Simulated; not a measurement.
## TiPd under changes of volume

One of the cells (16.079 Å³/atom); the others are scaled copies at fixed shape and fractional positions:

```xyz
2
Lattice="3.1800 0.0000 0.0000 0.0000 3.1800 0.0000 0.0000 0.0000 3.1800" Properties=species:S:1:pos:R:3 pbc="T T T"
Pd    0.0000    0.0000    0.0000
Ti    1.5900    1.5900    1.5900
```

* Program: an electronic-structure code
* Functional: PBE
* Potentials or basis: built-in PAW
* Cutoff: 420 eV (not typed: the program's choice for these potentials)
* k mesh: 8 × 8 × 8
* Occupations: fermi-dirac, width 0.05 eV
* Spin: no spin polarisation

```tsv
volume (Å³/atom)	energy over the lowest point (meV/atom)	pressure (GPa)
15.114	27.51	10.2
15.436	?	?
15.757	2.15	2.7
16.079	0.00	-0.5
16.400	3.88	-3.3
16.722	13.15	-5.8
17.043	27.25	-8.1
```

**Question.** What does the run at 15.436 Å³/atom give?

**Answer.** Energy over the lowest point 11.06 meV/atom; pressure 6.3 GPa.

Worked out: A Birch-Murnaghan fit of order 3 (a polynomial in V^(-2/3)) to the other rows has its minimum at 16.03 Å³/atom with B0 = V·E''(V) = 152 GPa and B' = 4.6. It gives 11.04 meV/atom at 15.436 Å³/atom, against the run's 11.06, and -dE/dV = 6.2 GPa, against 6.3.

Energies are extrapolated to zero smearing.

Cost: 7 timed runs behind this (PBE single point; inputs of 2 atoms) took 1.7 to 2.8 s of wall time each (median 2.5 s), on one thread of Intel Xeon at 2.3 GHz. Launch command: `dft run input.yaml --threads 1 --pin off --max-ram 3584MiB --backend cpu --events-out ev --progress --plain --runs-dir out`. The hosts were shared, and the program was a development build.
